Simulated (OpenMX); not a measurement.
# AlIr in OpenMX: convergence with VNA

Input of the first run (VNA 1 3); the others differ in this setting and in those tied to it:

Contents of AlIr.dat:

```
System.CurrrentDirectory             ./
System.Name                          AlIr
DATA.PATH                            ./DFT_DATA13
level.of.stdout                      1
level.of.fileout                     1
Species.Number                       2
<Definition.of.Atomic.Species
  Ir  Ir7.0-s3p2d2           Ir_PBE13
  Al  Al7.0-s2p1d1           Al_PBE13
Definition.of.Atomic.Species>

Atoms.Number                         2
Atoms.SpeciesAndCoordinates.Unit     FRAC
<Atoms.SpeciesAndCoordinates
    1  Ir    0.4637110000    0.4944050000    0.5157930000   7.500  7.500
    2  Al    0.0571830000    0.0164620000   -0.0633010000   1.500  1.500
Atoms.SpeciesAndCoordinates>

Atoms.UnitVectors.Unit               Ang
<Atoms.UnitVectors
     2.9945548500    0.0000000000    0.0000000000
     0.0000000000    2.9945548500    0.0000000000
     0.0000000000    0.0000000000    2.9945548500
Atoms.UnitVectors>

scf.XcType                           GGA-PBE
scf.SpinPolarization                 off
scf.ElectronicTemperature            580.226
scf.energycutoff                     400.0
scf.maxIter                          100
scf.EigenvalueSolver                 band
scf.Kgrid                            7 7 7
scf.Mixing.Type                      rmm-diisk
scf.Init.Mixing.Weight               0.05
scf.Min.Mixing.Weight                0.001
scf.Max.Mixing.Weight                0.3
scf.Mixing.History                   25
scf.Mixing.StartPulay                8
scf.criterion                        1.0e-8
scf.stress.tensor                    on
MD.Type                              nomd
scf.BufferL.VNA                      1
scf.RadialF.VNA                      3
```

Potentials or basis: OpenMX 2013 PBE set, Ir7.0-s3p2d2, Al7.0-s2p1d1, grid cutoff 400 Ry.

Launch:

```console
$ openmx AlIr.dat -nt 1 > AlIr.std
```

The cell isn't the ideal one: atoms moved at random, drawn with an rms of 0.15 Å.

The cell comes from a database or a generator and needn't be the stable form of this composition.

Hardware: 1 thread of AMD EPYC 7R43 64-Core Processor (Zen 3), with other jobs on the host.

**Question.** The values tried are 1 3, 2 4, 3 6, 4 8, 5 10, 6 12, 6 16, loosest first. From which on does the energy stay within 1 meV/atom of the tightest run that finished?

**Answer.** From 6 12 on.

```
 VNA  energy less the tightest run, at zero smearing (meV/atom)  pressure (GPa)  largest force (eV/Å)  SCF cycles  CPU time (s)  peak memory (GiB)
 1 3                                                   -1928.67         -928.16                 1.292          15            65               0.57
 2 4                                                      43.83           23.13                 4.112          17            70               0.58
 3 6                                                      -5.30           21.69                 4.075          17            74                0.6
 4 8                                                     -11.23           20.83                 4.019          17            78               0.62
5 10                                                      -5.63           20.80                 4.009          17            84               0.66
6 12                                                       0.71           21.08                 3.966          17            92               0.67
6 16                                                       0.00           21.08                 3.966          17           100               0.74
```

Against the tightest run, the pressure stays within 0.1 GPa from 6 12 on; the largest force stays within 0.005 eV/Å from 6 12 on. The tightest run that finished is the yardstick and may itself not be fully converged.

Caveat, for the tightest run too: the basis of atomic orbitals isn't converged, which shifts pressures, moduli and gaps. The run has no spin-orbit coupling, so splittings on Ir are missing.
